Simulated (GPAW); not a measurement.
# CrB2 (P6/mmm) in GPAW: notebook

One crystal, CrB2, is run at these levels: PBEsol, PBEsol+U; tasks: band structure.

Everything below comes from runs of GPAW 26.7.0. Logs are shortened: lines on timing, memory, paths and dates and some standing lists are left out, and cuts for length are marked. The log counts tension as positive stress, the text compression.

## 1. Starting point

The structure is hexagonal, space group P6/mmm (No. 191). The conventional cell has a = 2.970 Å, b = 2.970 Å, c = 3.070 Å, α = 90.00°, β = 90.00°, γ = 120.00°. Cr (site symmetry 6/mmm) has 12 B at 2.30 Å as nearest neighbours. Around B (site symmetry -6m2) lie 3 B at 1.71 Å.

## 2. Band structure, PBEsol, collinear spin, ferromagnetic start

run.py

```python
from ase import Atoms
from ase.dft.bandgap import bandgap
from ase.io import write
from ase.units import GPa
from gpaw import GPAW, PW, setup_paths

setup_paths.insert(0, '.')

atoms = Atoms(['Cr', 'B', 'B'],
              cell=[[2.97, 0.0, 0.0],
                    [-1.485, 2.5720954492, 0.0],
                    [0.0, 0.0, 3.07]],
              scaled_positions=[[0.0, 0.0, 0.0],
                                [0.6666666667, 0.3333333333, 0.5],
                                [0.3333333333, 0.6666666667, 0.5]],
              pbc=True)
atoms.set_initial_magnetic_moments([3.0, 0.0, 0.0])

calc = GPAW(mode=PW(800),
            xc='PBEsol',
            kpts={'size': (8, 8, 6), 'gamma': True},
            occupations={'name': 'fermi-dirac', 'width': 0.05},
            nbands=16,
            convergence={'density': 1e-05, 'energy': 1e-05},
            maxiter=150,
            txt='gpaw.txt')
atoms.calc = calc
energy = atoms.get_potential_energy()
forces = atoms.get_forces()
stress = atoms.get_stress()
calc.write('gs.gpw')
write('result.traj', atoms)
print(f'Energy: {energy:.6f} eV')
print('Forces (eV/A):')
print(forces.round(4))
print('Stress (GPa):', (stress / GPa).round(3))
print('Moments:', calc.get_magnetic_moments().round(3))
print('Fermi level:', round(calc.get_fermi_level(), 4), 'eV')
print(f'Gap: {bandgap(calc)[0]:.4f} eV, direct: {bandgap(calc, direct=True)[0]:.4f} eV')

path = atoms.cell.bandpath('GMKGALHA,LM,KH', npoints=60, eps=1e-4)
bs_calc = calc.fixed_density(kpts=path, symmetry='off', nbands=25,
                             convergence={'bands': 'CBM+6.0', 'eigenstates': 1e-6}, txt='bands.txt')
bs = bs_calc.band_structure()
bs.write('bs.json')
print(f'Gap on the path: {bandgap(bs_calc)[0]:.4f} eV')
```

Potentials or basis: PAW data sets generated in the run's folder for this functional, pw.

On the command line:

```bash
gpaw-setup -f PBEsol B Cr
OMP_NUM_THREADS=1 python run.py
```

gpaw.txt:

```text
__  _  _
 | _ |_)|_||  |
 |__||  | ||/\| - 26.7.0

Input parameters:
  mode=PW(ecut=800.0),
  convergence={'density': 1e-05, 'energy': 1e-05},
  kpts=MonkhorstPack(size=(8, 8, 6), gamma=True),
  maxiter=150,
  nbands=16,
  occupations=Occupations(name='fermi-dirac', width=0.05),
  xc=XC(name='PBEsol')

Diagonalizing LCAO Hamiltonian
Converting LCAO to pw mode

        B
           B

       Cr

Atoms  # Å, Bohr magnetons
|   | symbol |         x |        y |        z |    initial magnetic moments |
|---|--------|-----------|----------|----------|-----------------------------|
| 0 |     Cr |  0.000000 | 0.000000 | 0.000000 | ( 0.0000,  0.0000,  3.0000) |
| 1 |      B |  1.485000 | 0.857365 | 1.535000 | ( 0.0000,  0.0000,  0.0000) |
| 2 |      B | -0.000000 | 1.714730 | 1.535000 | ( 0.0000,  0.0000,  0.0000) |

Unit cell  # Å
| periodic |         x |        y |        z |  lengths |     angles |
|----------|-----------|----------|----------|----------|------------|
|      yes |  2.970000 | 0.000000 | 0.000000 | 2.970000 |  90.000000 |
|      yes | -1.485000 | 2.572095 | 0.000000 | 2.970000 |  90.000000 |
|      yes |  0.000000 | 0.000000 | 3.070000 | 3.070000 | 120.000000 |

Number of symmetries: 24
Symmetry operations  # r_c * U_cc + t_c -> r_c
|    | kind |            matrix            |
|----|------|------------------------------|
|  0 |  σ   |  1, 1, 0,  0,-1, 0,  0, 0, 1 |
|  1 |  C2  |  1, 1, 0,  0,-1, 0,  0, 0,-1 |
|  2 |  C6  |  1, 1, 0, -1, 0, 0,  0, 0, 1 |
|  3 |  S6  |  1, 1, 0, -1, 0, 0,  0, 0,-1 |
|  4 |  E   |  1, 0, 0,  0, 1, 0,  0, 0, 1 |
|  5 |  σ   |  1, 0, 0,  0, 1, 0,  0, 0,-1 |
|  6 |  σ   |  1, 0, 0, -1,-1, 0,  0, 0, 1 |
|  7 |  C2  |  1, 0, 0, -1,-1, 0,  0, 0,-1 |
|  8 |  σ   |  0, 1, 0,  1, 0, 0,  0, 0, 1 |
|  9 |  C2  |  0, 1, 0,  1, 0, 0,  0, 0,-1 |
| 10 |  C3  |  0, 1, 0, -1,-1, 0,  0, 0, 1 |
| 11 |  S3  |  0, 1, 0, -1,-1, 0,  0, 0,-1 |
| 12 |  C6  |  0,-1, 0,  1, 1, 0,  0, 0, 1 |
| 13 |  S6  |  0,-1, 0,  1, 1, 0,  0, 0,-1 |
| 14 |  σ   |  0,-1, 0, -1, 0, 0,  0, 0, 1 |
| 15 |  C2  |  0,-1, 0, -1, 0, 0,  0, 0,-1 |
| 16 |  σ   | -1, 0, 0,  1, 1, 0,  0, 0, 1 |
| 17 |  C2  | -1, 0, 0,  1, 1, 0,  0, 0,-1 |
| 18 |  C2  | -1, 0, 0,  0,-1, 0,  0, 0, 1 |
| 19 |  i   | -1, 0, 0,  0,-1, 0,  0, 0,-1 |
| 20 |  C3  | -1,-1, 0,  1, 0, 0,  0, 0, 1 |
| 21 |  S3  | -1,-1, 0,  1, 0, 0,  0, 0,-1 |
| 22 |  σ   | -1,-1, 0,  0, 1, 0,  0, 0, 1 |
| 23 |  C2  | -1,-1, 0,  0, 1, 0,  0, 0,-1 |

BZ-sampling:
  Number of BZ points: 384
  Number of IBZ points: 40

  Monkhorst-Pack size: [8, 8, 6]
  Monkhorst-Pack shift: [0.0625, 0.0625, 0.08333333333333333]

K-points  # in reciprocal-cell coordinates
|     |                                coordinates |     weight |
|-----|--------------------------------------------|------------|
|   0 | (  0.00000000,   0.00000000,   0.00000000) | 0.00260417 |
|   1 | (  0.00000000,   0.00000000,   0.16666667) | 0.00520833 |
|   2 | (  0.00000000,   0.00000000,   0.33333333) | 0.00520833 |
|   3 | (  0.00000000,   0.00000000,   0.50000000) | 0.00260417 |
|   4 | (  0.12500000,   0.00000000,   0.00000000) | 0.01562500 |
[... 88 lines left out ...]
density mixing:
  MSR1-Mixer
  Pratt-step length: 0.05
  Maximum mixing coefficient: 0.75
  Old densities: 10
  SVD Regularization: 0.005
  Good broyden scale: 1.0
  Trust region scale: 1.0
  Backstep threshold: 4.0
  History deletion threshold: 6.0
  Fourier metric: weight=20.0, sigma=0.015

occupation numbers:
  Fermi-Dirac:
    width: 0.0500  # eV

poisson solver:
  ecut: 6400.0  # eV

xc functional:
  name: PBEsol with 2 nearest neighbor stencil

convergence criteria:
- Maximum integral of absolute [dens]ity change: 1e-05 electrons / valence electron
- Maximum [total energy] change in last 3 cyles: 1e-05 eV / valence electron
- Maximum integral of absolute [eigenst]ate change: 4e-08 eV^2 / valence electron
maximum number of iterations: 150

SCF iterations
|iter     | |      energy | eigst |  dens |  magmom |
|---------|-|-------------|-------|-------|---------|
|iter:   1| |  -25.766242 | +0.32 |       |  +2.9939|
|iter:   2| |  -25.524244 | -1.67 | -0.63 |  +2.9310|
|iter:   3| |  -25.239165 | -1.72 | -0.70 |  +2.5826|
|iter:   4| |  -25.275939 | -2.60 | -0.98 |  +2.3176|
|iter:   5| |  -25.335310 | -2.64 | -1.14 |  +1.8656|
|iter:   6| |  -25.361799 | -2.93 | -1.51 |  +1.4417|
|iter:   7| |  -25.366026 | -3.40 | -1.77 |  +1.1542|
|iter:   8| |  -25.370473 | -3.82 | -1.80 |  +1.1753|
|iter:   9| |  -25.372007 | -4.21 | -2.17 |  +1.1552|
|iter:  10| |  -25.372433 | -4.81 | -2.80 |  +1.1263|
|iter:  11| |  -25.372376 | -5.88 | -3.24 |  +1.1375|
|iter:  12| |  -25.372369c| -7.12 | -3.85 |  +1.1380|
|iter:  13| |  -25.372375c| -7.77c| -4.32 |  +1.1372|
|iter:  14| |  -25.372374c| -8.00c| -4.90 |  +1.1373|
|iter:  15| |  -25.372374c| -8.60c| -5.60c|  +1.1373|

Converged in 15 steps
Energy contributions relative to reference atoms: (reference = -29884.838803)

Energy contributions:
  Kinetic:          -3.179166
  Coulomb:           0.189647
  Zero:              0.251348
  External:          0.000000
  Xc:              -22.626827
  Entropy:          -0.014751
  Spinorbit:         0.000000
  ----------------------------
  Free energy:     -25.379750
  Extrapolated:    -25.372374

dipole moment: (-3.641526, -6.307308, -7.528272)  # |e|*Ang

Total magnetic moment: (0.000000, 0.000000, 1.137321)

Local magnetic moments
|        x |        y |         z |
|----------|----------|-----------|
| 0.000000 | 0.000000 |  1.111893 |  # Cr   0
| 0.000000 | 0.000000 | -0.006866 |  # B    1
| 0.000000 | 0.000000 | -0.006866 |  # B    2

Fermi level: 11.899
Eigenvalues  # (at kpt = [0.000, 0.000, 0.000])
| band index |      eig [eV] | occ [0-1] |      eig [eV] | occ [0-1] |
|------------|---------------|-----------|---------------|-----------|
|          0 |        -2.803 |     1.000 |        -2.738 |     1.000 |
|          1 |         8.096 |     1.000 |         8.501 |     1.000 |
|          2 |         8.097 |     1.000 |         8.501 |     1.000 |
|          3 |         8.241 |     1.000 |         9.182 |     1.000 |
|          4 |         9.155 |     1.000 |         9.359 |     1.000 |
|          5 |        11.430 |     1.000 |        12.241 |     0.001 |
|          6 |        11.430 |     1.000 |        12.241 |     0.001 |
|          7 |        13.982 |     0.000 |        14.585 |     0.000 |
|          8 |        13.983 |     0.000 |        14.585 |     0.000 |
|          9 |        17.169 |     0.000 |        17.242 |     0.000 |
|         10 |        17.169 |     0.000 |        17.242 |     0.000 |
|         11 |        19.281 |     0.000 |        19.242 |     0.000 |
|         12 |        19.858 |     0.000 |        20.509 |     0.000 |
|         13 |        22.022 |     0.000 |        21.953 |     0.000 |
|        ... |               |           |               |           |
|         15 |        22.800 |     0.000 |        23.571 |     0.000 |

No gap
No difference between direct/indirect transitions

Forces  # eV/Ang
|        x |        y |       z |
|----------|----------|---------|
|  0.00000 | -0.00000 | 0.00000 |  # Cr   0
| -0.00000 | -0.00000 | 0.00000 |  # B    1
| -0.00000 |  0.00000 | 0.00000 |  # B    2

Stress tensor  # eV/Ang^3
|         x |         y |        z |
|-----------|-----------|----------|
|  0.052284 | -0.000000 | 0.000000 |
| -0.000000 |  0.052284 | 0.000000 |
|  0.000000 |  0.000000 | 0.084238 |

# Writing to gs.gpw (mode='')
```

stdout:

```text
Energy: -25.372374 eV
Forces (eV/A):
[[ 0. -0.  0.]
 [-0. -0.  0.]
 [-0.  0.  0.]]
Stress (GPa): [ 8.377  8.377 13.496  0.     0.    -0.   ]
Moments: [ 1.112 -0.007 -0.007]
Fermi level: 11.8991 eV
Gap: 0.0000 eV, direct: 0.0000 eV
Gap on the path: 0.0000 eV
```

It took 64 s on 1 thread of Arm Neoverse V2, shared host; peak memory 0.28 GiB.

What came out:

```
Free energy             : -25.3797 eV
Pressure                : -10.1 GPa
Band gap along the path : none (metal or under the smearing width)
Net moment              : 1.14 μB per cell
Site moments            : Cr +1.11; B -0.01 μB
```

Levels at the corners of the path, in eV from the Fermi level:
Spin up:
```tsv
point	band 4	band 5	band 6	band 7	band 8	band 9	band 10	band 11
Γ	-3.66	-2.74	-0.47	-0.47	2.08	2.08	5.27	5.27
M	-4.02	-3.74	-0.84	-0.04	0.45	3.45	5.69	7.24
K	-2.91	-2.91	-0.63	-0.63	-0.52	5.61	5.61	9.17
Γ	-3.66	-2.74	-0.47	-0.47	2.08	2.08	5.27	5.27
A	-2.02	-1.67	-1.67	-0.88	-0.88	-0.61	6.69	9.32
L	-5.00	-4.45	-0.22	0.09	2.19	2.53	3.28	5.40
H	-4.44	-4.44	-0.26	1.94	1.94	2.00	2.00	5.32
A	-2.02	-1.67	-1.67	-0.88	-0.88	-0.61	6.69	9.32
L	-5.00	-4.45	-0.22	0.09	2.19	2.53	3.28	5.40
M	-4.02	-3.74	-0.84	-0.04	0.45	3.45	5.69	7.24
K	-2.91	-2.91	-0.63	-0.63	-0.52	5.61	5.61	9.17
H	-4.44	-4.44	-0.26	1.94	1.94	2.00	2.00	5.32
```
Spin down:
```tsv
point	band 2	band 3	band 4	band 5	band 6	band 7	band 8	band 9
Γ	-3.40	-3.40	-2.72	-2.54	0.34	0.34	2.69	2.69
M	-10.29	-4.02	-3.65	-2.86	-0.06	1.04	1.79	3.46
K	-9.25	-8.28	-2.44	-2.44	0.25	0.25	0.90	5.94
Γ	-3.40	-3.40	-2.72	-2.54	0.34	0.34	2.69	2.69
A	-8.82	-1.39	-1.39	-0.91	-0.91	-0.73	-0.73	0.96
L	-8.42	-5.35	-4.56	-4.38	1.19	1.47	2.93	3.14
H	-9.03	-6.72	-4.14	-4.14	1.45	2.72	2.72	2.80
A	-8.82	-1.39	-1.39	-0.91	-0.91	-0.73	-0.73	0.96
L	-8.42	-5.35	-4.56	-4.38	1.19	1.47	2.93	3.14
M	-10.29	-4.02	-3.65	-2.86	-0.06	1.04	1.79	3.46
K	-9.25	-8.28	-2.44	-2.44	0.25	0.25	0.90	5.94
H	-9.03	-6.72	-4.14	-4.14	1.45	2.72	2.72	2.80
```

Caveat: a cell with one magnetic atom can't hold antiferromagnetic order, which such compounds often take.

## 3. Band structure, PBEsol+U, collinear spin, ferromagnetic start

Changes to run.py since step 2:

```diff
@@ -22,2 +22,3 @@
             occupations={'name': 'fermi-dirac', 'width': 0.05},
+            setups={'Cr': ':d,1.0'},
             nbands=16,
```

Potentials or basis: PAW data sets generated in the run's folder for this functional, pw.

On the command line:

```bash
gpaw-setup -f PBEsol B Cr
OMP_NUM_THREADS=1 python run.py
```

Wall time 56 s (1 thread of Arm Neoverse V2, shared host); peak memory 0.28 GiB.

Results (log left out):

```
Free energy             : -24.4435 eV
Pressure                : -0.8 GPa
Band gap along the path : none (metal or under the smearing width)
Net moment              : 1.99 μB per cell
Site moments            : Cr +2.03; B -0.03 μB
```

Stress tensor (GPa, compression positive):
```
 1.39  0.00  0.00
 0.00  1.39  0.00
 0.00  0.00 -5.18
```

Levels at the corners of the path, in eV from the Fermi level:
Spin up:
```
point  band 3  band 4  band 5  band 6  band 7  band 8  band 9  band 10  band 11
    Γ   -3.80   -3.80   -2.44   -0.47   -0.47    2.11    2.11     5.53     5.53
    M   -4.02   -3.91   -3.71   -0.83   -0.36    0.01    3.77     5.88     7.35
    K   -8.31   -2.81   -2.81   -1.03   -0.86   -0.86    5.85     5.85     9.36
    Γ   -3.80   -3.80   -2.44   -0.47   -0.47    2.11    2.11     5.53     5.53
    A   -1.97   -1.97   -1.94   -1.94   -1.21   -0.53   -0.53     7.04     9.56
    L   -5.34   -5.02   -4.17   -0.88   -0.24    2.25    2.65     3.21     5.67
    H   -6.51   -4.35   -4.35   -0.94    1.80    1.80    2.06     2.06     5.46
    A   -1.97   -1.97   -1.94   -1.94   -1.21   -0.53   -0.53     7.04     9.56
    L   -5.34   -5.02   -4.17   -0.88   -0.24    2.25    2.65     3.21     5.67
    M   -4.02   -3.91   -3.71   -0.83   -0.36    0.01    3.77     5.88     7.35
    K   -8.31   -2.81   -2.81   -1.03   -0.86   -0.86    5.85     5.85     9.36
    H   -6.51   -4.35   -4.35   -0.94    1.80    1.80    2.06     2.06     5.46
```
Spin down:
```csv
point,band 2,band 3,band 4,band 5,band 6,band 7,band 8,band 9
Γ,-2.80,-2.80,-2.46,-1.68,1.41,1.41,3.66,3.66
M,-9.97,-3.76,-3.04,-2.00,0.98,2.41,3.03,3.71
K,-8.96,-7.96,-1.74,-1.74,1.39,1.39,1.97,6.60
Γ,-2.80,-2.80,-2.46,-1.68,1.41,1.41,3.66,3.66
A,-8.47,-0.67,-0.67,-0.54,-0.54,0.49,0.49,2.11
L,-8.17,-4.92,-4.07,-3.91,2.59,2.71,3.96,4.06
H,-8.69,-6.46,-3.63,-3.63,2.70,3.73,3.73,3.99
A,-8.47,-0.67,-0.67,-0.54,-0.54,0.49,0.49,2.11
L,-8.17,-4.92,-4.07,-3.91,2.59,2.71,3.96,4.06
M,-9.97,-3.76,-3.04,-2.00,0.98,2.41,3.03,3.71
K,-8.96,-7.96,-1.74,-1.74,1.39,1.39,1.97,6.60
H,-8.69,-6.46,-3.63,-3.63,2.70,3.73,3.73,3.99
```

Caveat: a cell with one magnetic atom can't hold antiferromagnetic order, which such compounds often take; the U is typed as a test and isn't derived for this compound. The state reached can hang on the start; a lower one may exist.
